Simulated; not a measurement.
## CaCuSb (P6_3/mmc)

Computed with DFT PBE, scalar-relativistic, plane waves, PAW.

Plane waves to 420 eV, a k mesh through Γ of 9×9×6 on the computed 6-atom cell and Gaussian smearing (0.10 eV); no spin polarisation.

The structure is relaxed at this level of theory with its symmetry kept. Whether it is the stable form of this composition wasn't checked.

The structure is hexagonal, space group P6_3/mmc (No. 194). Conventional cell: a = 4.469 Å, b = 4.469 Å, c = 8.232 Å, α = 90.00°, β = 90.00°, γ = 120.00°. Ca (site symmetry -3m) has 6 Cu at 3.30 Å and 6 Sb at 3.30 Å as nearest neighbours. Cu (site symmetry -6m2) is surrounded by 3 Sb at 2.58 Å. Sb (site symmetry -6m2) is surrounded by 3 Cu at 2.58 Å.

| Item | Value |
| --- | --- |
| Volume per atom | 23.74 Å³ |
| Formation energy from the elements' standard states (uncorrected) | -0.677 eV/atom |
| Kohn–Sham band gap | none (metal) |
| Density of states at the Fermi level | 0.07 states/eV per cell (so small that it hangs on the mesh: a semimetal, or crossings between mesh points) |
| Bader charges (e) | Ca (2 in the cell) 1.37, Cu (2 in the cell) -0.31, Sb (2 in the cell) -1.06 |

Spin-orbit coupling is left out, which matters for the bands of heavy elements.

Cost: 1 run of about 2.5 core-minutes, on Arm Neoverse V2 (shared hosts).